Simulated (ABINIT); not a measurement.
# AlAs (F-43m) in ABINIT: further runs, part 2 of 3

ABINIT 10.8.3 (patched build). The steps go on from the part before.

### Step 3. Single point, PBE

The input, run.abi:

```
pp_dirpath "./"
pseudos "As.upf, Al.upf"

acell 3*1.0
rprim
     0.0000000000     5.3486808231     5.3486808231
     5.3486808231     0.0000000000     5.3486808231
     5.3486808231     5.3486808231     0.0000000000
ntypat 2
znucl 33 13
natom 2
typat 1 2
xred
     0.7500000000     0.7500000000     0.7500000000
     0.0000000000     0.0000000000     0.0000000000

ecut 38.0

kptopt 1
ngkpt 6 6 6
nshiftk 1
shiftk 0.0 0.0 0.0

ixc 11

nband 13
occopt 3
tsmear 0.05 eV

nstep 100
tolvrs 1.0e-10

iomode 3
prtwf 0
prteig 0
prtebands 0
enunit 2
prtvol 2
prtden 1
prtvha 1
prtvclmb 1
prtpot 1
prtelf 1
```

Potentials or basis: PseudoDojo NC SR PBE v0.4.1 standard.

The run is started by

```
$ abinit run.abi > log 2>&1
```

run.abo:

```text
.Version 10.8.3 of ABINIT
 Symmetries : space group F-4 3 m (#216); Bravais cF (face-center cubic)
================================================================================
 Values of the parameters that define the memory need of the present run
     intxc =       0    ionmov =       0      iscf =       7    lmnmax =       6
     lnmax =       6     mgfft =      45  mpssoang =       3    mqgrid =    3001
     natom =       2  nloc_mem =       1    nspden =       1   nspinor =       1
    nsppol =       1      nsym =      24    n1xccc =    2501    ntypat =       2
    occopt =       3   xclevel =       2
       mpw =        3455          nfft =       91125          nkpt =          16
================================================================================
================================================================================

--------------------------------------------------------------------------------
------------- Echo of variables that govern the present computation ------------
--------------------------------------------------------------------------------
 -outvars: echo values of preprocessed input variables --------
            acell      1.0000000000E+00  1.0000000000E+00  1.0000000000E+00 Bohr
              amu      7.49215900E+01  2.69815390E+01
             ecut      3.80000000E+01 Hartree
           enunit           2
              ixc          11
         kptrlatt        6    0    0      0    6    0      0    0    6
          kptrlen      4.53850618E+01
            natom           2
            nband          13
            ngfft          45      45      45
             nkpt          16
            nstep         100
             nsym          24
           ntypat           2
           occopt           3
        prtebands           0
           prteig           0
           prtelf           1
           prtpot           1
         prtvclmb           1
           prtvha           1
           prtvol           2
            prtwf           0
            rprim      0.0000000000E+00  5.3486808231E+00  5.3486808231E+00
                       5.3486808231E+00  0.0000000000E+00  5.3486808231E+00
                       5.3486808231E+00  5.3486808231E+00  0.0000000000E+00
          spgroup         216
           tolvrs      1.00000000E-10
           tsmear      1.83746611E-03 Hartree
[... 333 lines left out ...]
 kpt#  12, nband= 13, wtk=  0.05556, kpt= -0.3333  0.3333  0.0000 (reduced coord)
 -30.88442  -30.88336  -30.88314  -30.87346  -30.87288   -6.46941   -1.47748    0.05197
   2.03747    6.17059    9.91385   10.88591   11.19203
 kpt#  13, nband= 13, wtk=  0.01389, kpt=  0.5000  0.5000  0.0000 (reduced coord)
 -30.88542  -30.88218  -30.88218  -30.87346  -30.87202   -6.33264   -1.85361    1.39952
   1.39952    5.00857    5.87335   13.89749   13.89749
 kpt#  14, nband= 13, wtk=  0.11111, kpt=  0.5000  0.3333  0.1667 (reduced coord)
 -30.88451  -30.88341  -30.88312  -30.87342  -30.87269   -6.82806   -1.06382    0.85386
   1.92598    7.24416    8.12507    8.73538   11.50381
 kpt#  15, nband= 13, wtk=  0.11111, kpt= -0.3333  0.3333  0.1667 (reduced coord)
 -30.88392  -30.88349  -30.88260  -30.87314  -30.87253   -6.46899   -1.54658    0.40201
   1.54658    7.50955    8.16369   10.28875   10.99565
 kpt#  16, nband= 13, wtk=  0.05556, kpt= -0.3333  0.5000  0.1667 (reduced coord)
 -30.88471  -30.88318  -30.88225  -30.87355  -30.87250   -6.30888   -1.61599    0.63872
   0.88454    6.74533    7.69428   10.70012   11.41277
 Total charge density [el/Bohr^3]
)     Maximum=    2.4008E+00  at reduced coord.    0.7333    0.7556    0.8444
)Next maximum=    2.4008E+00  at reduced coord.    0.6667    0.7556    0.8444
)     Minimum=    1.5900E-03  at reduced coord.    0.0000    0.0000    0.0000
)Next minimum=    2.3653E-03  at reduced coord.    0.0222    0.0000    0.0000
   Integrated=    1.8000E+01

--- !EnergyTerms
iteration_state     : {dtset: 1, }
comment             : Components of total free energy in Hartree
kinetic             :  7.70070801918013E+01
hartree             :  3.74612056153870E+01
xc                  : -2.48545016665429E+01
Ewald energy        : -5.35193630221850E+01
psp_core            :  1.94039164700157E+00
local_psp           : -9.46058208775694E+01
non_local_psp       : -5.18480583573028E+01
internal            : -1.08419066469410E+02
'-kT*entropy'       : -9.26078194218332E-10
total_energy        : -1.08419066470336E+02
total_energy_eV     : -2.95023309415301E+03
band_energy         : -1.16694200977298E+01
...

 Cartesian components of stress tensor (hartree/bohr^3)
  sigma(1 1)= -5.91107491E-05  sigma(3 2)=  0.00000000E+00
  sigma(2 2)= -5.91107491E-05  sigma(3 1)=  0.00000000E+00
  sigma(3 3)= -5.91107491E-05  sigma(2 1)=  0.00000000E+00

-Cartesian components of stress tensor (GPa)         [Pressure=  1.7391E+00 GPa]
- sigma(1 1)= -1.73909828E+00  sigma(3 2)=  0.00000000E+00
- sigma(2 2)= -1.73909828E+00  sigma(3 1)=  0.00000000E+00
- sigma(3 3)= -1.73909828E+00  sigma(2 1)=  0.00000000E+00

== END DATASET(S) ==============================================================
================================================================================

 -outvars: echo values of variables after computation  --------
            acell      1.0000000000E+00  1.0000000000E+00  1.0000000000E+00 Bohr
           etotal     -1.0841906647E+02
            fcart     -5.0342230397E-29 -5.0342230397E-29  1.5102669119E-28
                       5.0342230397E-29  5.0342230397E-29 -1.5102669119E-28
            rprim      0.0000000000E+00  5.3486808231E+00  5.3486808231E+00
                       5.3486808231E+00  0.0000000000E+00  5.3486808231E+00
                       5.3486808231E+00  5.3486808231E+00  0.0000000000E+00
           strten     -5.9110749110E-05 -5.9110749110E-05 -5.9110749110E-05
                       0.0000000000E+00  0.0000000000E+00  0.0000000000E+00
           xangst      4.2455999971E+00  4.2455999971E+00  4.2455999971E+00
                       0.0000000000E+00  0.0000000000E+00  0.0000000000E+00
             xred      7.5000000000E-01  7.5000000000E-01  7.5000000000E-01
                       0.0000000000E+00  0.0000000000E+00  0.0000000000E+00
 Calculation completed.
```

What came out:

```yaml
Free_energy: -2950.2331 eV
Band_gap_on_the_k_mesh: 1.44 eV, indirect (least direct gap 2.04 eV)
Valence_electrons_inside_the_program's_atomic_spheres: As 12.43; Al 0.90
```

Caveat: the cutoff is too short for stress, so the log's stress isn't used. PBE gaps usually lie below the measured ones, often by a third to a half.

### Step 4. Single point, PBE, spin-orbit coupling, no magnetisation

The input, run.abi:

```
# Pseudopotentials
pp_dirpath "./"
pseudos "As.upf, Al.upf"

# Structure
acell 4.0027900669 4.0027900669 4.0027900669 Angstrom
rprim
     0.0000000000     0.7071067812     0.7071067812
     0.7071067812     0.0000000000     0.7071067812
     0.7071067812     0.7071067812     0.0000000000
ntypat 2
znucl 33 13
natom 2
typat 1 2
xred
     0.7500000000     0.7500000000     0.7500000000
     0.0000000000     0.0000000000     0.0000000000

# Plane-wave basis
ecut 1034.032677 eV

# k points
kptopt 1
ngkpt 6 6 6
nshiftk 1
shiftk 0.0 0.0 0.0

# Exchange and correlation
ixc 11

# Bands and occupations
nband 26
occopt 3
tsmear 0.05 eV

# Spin
nspinor 2
nspden 1
so_psp 2*1

# SCF cycle
nstep 100
tolvrs 1.0e-10

# Output
iomode 3
prtwf 0
prtden 0
prteig 0
prtebands 0
prtvol 2
```

Potentials or basis: PseudoDojo NC FR PBE v0.4 standard.

The run is started by

```
$ abinit run.abi > log 2>&1
```

run.abo:

```text
.Version 10.8.3 of ABINIT
 Symmetries : space group F-4 3 m (#216); Bravais cF (face-center cubic)
================================================================================
 Values of the parameters that define the memory need of the present run
     intxc =       0    ionmov =       0      iscf =       7    lmnmax =      15
     lnmax =      15     mgfft =      45  mpssoang =       5    mqgrid =    3001
     natom =       2  nloc_mem =       1    nspden =       1   nspinor =       2
    nsppol =       1      nsym =      24    n1xccc =    2501    ntypat =       2
    occopt =       3   xclevel =       2
       mpw =        3479          nfft =       91125          nkpt =          16
================================================================================
================================================================================

--------------------------------------------------------------------------------
------------- Echo of variables that govern the present computation ------------
--------------------------------------------------------------------------------
 -outvars: echo values of preprocessed input variables --------
            acell      7.5641769659E+00  7.5641769659E+00  7.5641769659E+00 Bohr
              amu      7.49215900E+01  2.69815390E+01
             ecut      3.80000000E+01 Hartree
              ixc          11
         kptrlatt        6    0    0      0    6    0      0    0    6
          kptrlen      4.53850618E+01
            natom           2
            nband          26
            ngfft          45      45      45
             nkpt          16
          nspinor           2
            nstep         100
             nsym          24
           ntypat           2
           occopt           3
           prtden           0
        prtebands           0
           prteig           0
           prtvol           2
            prtwf           0
            rprim      0.0000000000E+00  7.0710678120E-01  7.0710678120E-01
                       7.0710678120E-01  0.0000000000E+00  7.0710678120E-01
                       7.0710678120E-01  7.0710678120E-01  0.0000000000E+00
          spgroup         216
           tolvrs      1.00000000E-10
           tsmear      1.83746611E-03 Hartree
            typat      1  2
           xangst      4.2456000000E+00  4.2456000000E+00  4.2456000000E+00
                       0.0000000000E+00  0.0000000000E+00  0.0000000000E+00
            xcart      8.0230212402E+00  8.0230212402E+00  8.0230212402E+00
                       0.0000000000E+00  0.0000000000E+00  0.0000000000E+00
[... 366 lines left out ...]
   1.00000    1.00000    1.00000    1.00000    1.00000    1.00000    1.00000    1.00000
   1.00000    1.00000    0.00000    0.00000    0.00000    0.00000    0.00000    0.00000
   0.00000    0.00000
 kpt#  16, nband= 26, wtk=  0.05556, kpt= -0.3333  0.5000  0.1667 (reduced coord)
  -1.14996   -1.14995   -1.14994   -1.14994   -1.12338   -1.12337   -1.12315   -1.12314
  -1.12314   -1.12314   -0.23173   -0.23168   -0.06039   -0.05845    0.02117    0.02510
   0.03275    0.03300    0.24781    0.24796    0.28183    0.28377    0.39302    0.39337
   0.41829    0.42067
      occupation numbers for kpt#  16
   1.00000    1.00000    1.00000    1.00000    1.00000    1.00000    1.00000    1.00000
   1.00000    1.00000    1.00000    1.00000    1.00000    1.00000    1.00000    1.00000
   1.00000    1.00000    0.00000    0.00000    0.00000    0.00000    0.00000    0.00000
   0.00000    0.00000
 Total charge density [el/Bohr^3]
)     Maximum=    2.4004E+00  at reduced coord.    0.7333    0.7556    0.8444
)Next maximum=    2.4004E+00  at reduced coord.    0.6667    0.7556    0.8444
)     Minimum=    1.5914E-03  at reduced coord.    0.0000    0.0000    0.0000
)Next minimum=    2.3670E-03  at reduced coord.    0.0222    0.0000    0.0000
   Integrated=    1.8000E+01

--- !EnergyTerms
iteration_state     : {dtset: 1, }
comment             : Components of total free energy in Hartree
kinetic             :  7.69997185994403E+01
hartree             :  3.74517540275306E+01
xc                  : -2.48452494578823E+01
Ewald energy        : -5.35193629849963E+01
psp_core            :  1.94089804495740E+00
local_psp           : -9.45896833035830E+01
non_local_psp       : -5.18319034390803E+01
internal            : -1.08393828513614E+02
'-kT*entropy'       : -1.89229889228497E-09
total_energy        : -1.08393828515506E+02
total_energy_eV     : -2.94954633441606E+03
band_energy         : -1.16603846458886E+01
...

 Cartesian components of stress tensor (hartree/bohr^3)
  sigma(1 1)= -5.99769342E-05  sigma(3 2)=  0.00000000E+00
  sigma(2 2)= -5.99769342E-05  sigma(3 1)=  0.00000000E+00
  sigma(3 3)= -5.99769342E-05  sigma(2 1)=  0.00000000E+00

-Cartesian components of stress tensor (GPa)         [Pressure=  1.7646E+00 GPa]
- sigma(1 1)= -1.76458233E+00  sigma(3 2)=  0.00000000E+00
- sigma(2 2)= -1.76458233E+00  sigma(3 1)=  0.00000000E+00
- sigma(3 3)= -1.76458233E+00  sigma(2 1)=  0.00000000E+00

== END DATASET(S) ==============================================================
================================================================================

 -outvars: echo values of variables after computation  --------
            acell      7.5641769659E+00  7.5641769659E+00  7.5641769659E+00 Bohr
           etotal     -1.0839382852E+02
            fcart     -5.0342230362E-29 -5.0342230362E-29  1.5102669109E-28
                       5.0342230362E-29  5.0342230362E-29 -1.5102669109E-28
            rprim      0.0000000000E+00  7.0710678120E-01  7.0710678120E-01
                       7.0710678120E-01  0.0000000000E+00  7.0710678120E-01
                       7.0710678120E-01  7.0710678120E-01  0.0000000000E+00
           strten     -5.9976934220E-05 -5.9976934220E-05 -5.9976934220E-05
                       0.0000000000E+00  0.0000000000E+00  0.0000000000E+00
           xangst      4.2456000000E+00  4.2456000000E+00  4.2456000000E+00
                       0.0000000000E+00  0.0000000000E+00  0.0000000000E+00
             xred      7.5000000000E-01  7.5000000000E-01  7.5000000000E-01
                       0.0000000000E+00  0.0000000000E+00  0.0000000000E+00
 Calculation completed.
```

What came out:

| Quantity | Value |
| --- | --- |
| Free energy | -2949.5463 eV |
| Pressure | 1.8 GPa |
| Band gap on the k mesh | 1.34 eV, indirect (least direct gap 1.95 eV) |
| Valence electrons inside the program's atomic spheres | As 12.43; Al 0.90 |

Levels at points of the mesh, in eV from the valence-band top:
```tsv
k point	band 15	band 16	band 17	band 18	band 19	band 20	band 21	band 22
(0.00, 0.00, 0.00)	0.00	0.00	0.00	0.00	1.95	1.95	4.17	4.17
(0.50, 0.00, 0.00)	-1.01	-1.01	-0.84	-0.84	2.04	2.04	4.58	4.58
(0.50, 0.50, 0.00)	-2.33	-2.33	-2.21	-2.21	1.34	1.34	2.20	2.20
```

A k mesh can miss the band edges.

[end of part 2 of 3]
